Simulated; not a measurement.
The system is LiO.

```xyz
2
Lattice="2.5381 0.0000 0.0000 0.0000 2.5381 0.0000 0.0000 0.0000 2.5381" Properties=species:S:1:pos:R:3 pbc="T T T"
O     0.0000    0.0000    0.0000
Li    1.2691    1.2691    1.2691
```

The cell comes from a database or a generator and needn't be the stable form of this composition.

| Item | Value |
| --- | --- |
| Program | unnamed code |
| Task | relaxation of cell and atoms |
| Functional | PBE |
| Potentials or basis | all-electron LAPW, scalar-relativistic |
| Basis error allowed | 0.001 eV/atom |
| k mesh | 10 × 10 × 10 |
| Occupations | fermi-dirac, width 0.05 eV |
| Spin | no spin polarisation |

At the start: volume 8.18 Å³/atom.

**Question.** Where does the relaxation end?

**Answer.** Over 5 steps the energy falls by 6.2 meV/atom and the volume is 7.74 Å³/atom (-5.3 %); space group Pm-3m (No. 221, to 0.05 Å).

The path:
| step | energy change (eV) | largest force (eV/Å) | volume (Å³) |
| --- | --- | --- | --- |
| 1 | 0.0000 | 0.0000 | 16.35 |
| 2 | -0.0079 | 0.0000 | 15.99 |
| 3 | -0.0124 | 0.0000 | 15.43 |
| 4 | -0.0124 | 0.0000 | 15.48 |
| 5 | -0.0124 | 0.0000 | 15.48 |

Final structure:
```
O Li
1.0
     2.49217    0.00000    0.00000
     0.00000    2.49217    0.00000
     0.00000    0.00000    2.49217
O Li
1 1
Direct
  0.00000 0.00000 0.00000
  0.50000 0.50000 0.50000
```

The PBE cell relaxation behind this (2 atoms in its input) needed 10 s of wall time on one thread of Arm Neoverse V1, with a peak memory of 0.24 GiB. Launch command: `dft run input.yaml --threads 1 --pin off --max-ram 3072MiB --backend cpu --events-out ev --progress --plain --runs-dir out`. The host was shared, so the time is rough. The program was a development build.
